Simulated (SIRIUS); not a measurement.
Here is a SIRIUS 7.12.0 calculation.

The input run.py:

```python
import json, subprocess
import numpy as np
from ase import Atoms
from ase.io import read
from ase.calculators.calculator import Calculator, all_changes
from ase.units import Bohr, Hartree, GPa
from ase.optimize import BFGS
from ase.filters import FrechetCellFilter

class Sirius(Calculator):
    """Writes sirius.json, runs sirius.scf and reads out.json."""
    implemented_properties = ["energy", "free_energy", "forces", "stress", "magmom"]

    def __init__(self, config, files):
        super().__init__()
        self.config, self.files, self.calls = config, files, 0

    def calculate(self, atoms=None, properties=["energy"], system_changes=all_changes):
        super().calculate(atoms, properties, system_changes)
        symbols = atoms.get_chemical_symbols()
        types = list(dict.fromkeys(symbols))
        order = [i for t in types for i, s in enumerate(symbols) if s == t]
        frac = atoms.get_scaled_positions(wrap=False)
        m = atoms.get_initial_magnetic_moments()
        m = m if m.ndim == 2 else np.c_[0 * m, 0 * m, m]
        spin = self.config["parameters"]["num_mag_dims"] > 0
        rows = {t: [list(frac[i]) + (list(m[i]) if spin else []) for i in order if symbols[i] == t] for t in types}
        cell = {"lattice_vectors": (atoms.cell[:] / Bohr).tolist(), "atom_types": types, "atom_files": self.files, "atoms": rows}
        json.dump({**self.config, "unit_cell": cell}, open("sirius.json", "w"), indent=1)
        self.calls += 1
        with open(f"sirius_{self.calls:03d}.out", "w") as log:
            subprocess.run(["sirius.scf", "--input=sirius.json", "--output=out.json"], stdout=log, stderr=subprocess.STDOUT, check=True)
        gs = json.load(open("out.json"))["ground_state"]
        if not gs["converged"]:
            raise RuntimeError("SCF did not converge")
        self.results = {"energy": gs["energy"]["free"] * Hartree, "free_energy": gs["energy"]["free"] * Hartree}
        if "forces" in gs:
            f = np.zeros((len(atoms), 3))
            f[order] = np.array(gs["forces"]) * Hartree / Bohr
            self.results["forces"] = f
        if "stress" in gs:
            s = np.array(gs["stress"]) * Hartree / Bohr**3
            self.results["stress"] = s.flat[[0, 4, 8, 5, 2, 1]]
        if spin:
            self.results["magmom"] = gs["magnetisation"]["total"][2]

atoms = read("Al.cif")

config = {
    "control": {
        "processing_unit": 'cpu',
        "verbosity": 1,
        "print_forces": True,
        "print_stress": True,
    },
    "parameters": {
        "electronic_structure_method": 'pseudopotential',
        "xc_functionals": ['XC_GGA_X_PBE', 'XC_GGA_C_PBE'],
        "gk_cutoff": 6.4,
        "pw_cutoff": 12.8,
        "ngridk": [11, 11, 11],
        "shiftk": [0, 0, 0],
        "smearing": 'fermi_dirac',
        "smearing_width": 0.0018374661,
        "num_bands": 7,
        "num_mag_dims": 0,
        "num_dft_iter": 100,
        "energy_tol": 1e-08,
        "density_tol": 1e-06,
    },
    "iterative_solver": {
        "type": 'davidson',
        "min_tolerance": 1e-10,
    },
    "mixer": {
        "type": 'anderson',
        "beta": 0.7,
        "max_history": 8,
    },
    "settings": {
        "tol_ne": 1e-10,
        "pseudo_grid_cutoff": 6.5,
    },
}
dft = Sirius(config, {'Al': 'Al.json'})
atoms.calc = dft
results = {"symbols": atoms.get_chemical_symbols(), "cell": atoms.cell[:].tolist(), "frac": atoms.get_scaled_positions(wrap=False).tolist(), "steps": []}

def note():
    results["steps"].append({"energy": atoms.get_potential_energy(), "cell": atoms.cell[:].tolist(), "positions": atoms.positions.tolist(),
                             "forces": atoms.get_forces().tolist(), "stress": atoms.get_stress().tolist()})
    json.dump(results, open("results.json", "w"))

opt = BFGS(FrechetCellFilter(atoms, scalar_pressure=20.0 * GPa))
opt.attach(note)
results["converged"] = bool(opt.run(fmax=0.02, steps=30))
print("converged:", results["converged"])
print("cell parameters:", atoms.cell.cellpar().round(5))
print("volume per atom (A^3):", round(atoms.get_volume() / len(atoms), 4))
print(atoms.get_scaled_positions().round(6))
json.dump(results, open("results.json", "w"))
```

Contents of Al.cif:

```cif
data_Al
_cell_length_a 2.86350669
_cell_length_b 2.86350669
_cell_length_c 2.86350669
_cell_angle_alpha 60.00000000
_cell_angle_beta 60.00000000
_cell_angle_gamma 60.00000000
_space_group_name_H-M_alt 'P1'
_space_group_name_Hall 'P 1'
_space_group_IT_number 1
loop_
_space_group_symop_operation_xyz
'x,y,z'
loop_
_atom_site_label
_atom_site_type_symbol
_atom_site_symmetry_multiplicity
_atom_site_Wyckoff_symbol
_atom_site_fract_x
_atom_site_fract_y
_atom_site_fract_z
_atom_site_occupancy
Al1 Al 1 a 0.0000000000 0.0000000000 0.0000000000 1
```

Potentials or basis: PseudoDojo 0.4.1 PBE standard (scalar relativistic).

Command:

```bash
$ upf_to_json Al.upf
$ OMP_NUM_THREADS=1 python run.py
```

(1) Estimate the relaxed volume.

(2) Estimate the space group after relaxing (to 0.05 Å).

(3) Predict the band gap on the k mesh.

Results:

(1) 13.86 Å³/atom.

(2) Fm-3m (No. 225).

(3) none (metal or under the smearing width).

Caveat: the volume moved by over 15 %.

Run time: the PBE cell relaxation behind this needed 26 s (wall time) on one thread of Intel Xeon Platinum 8488C (Sapphire Rapids). The host was shared, so the time is rough.
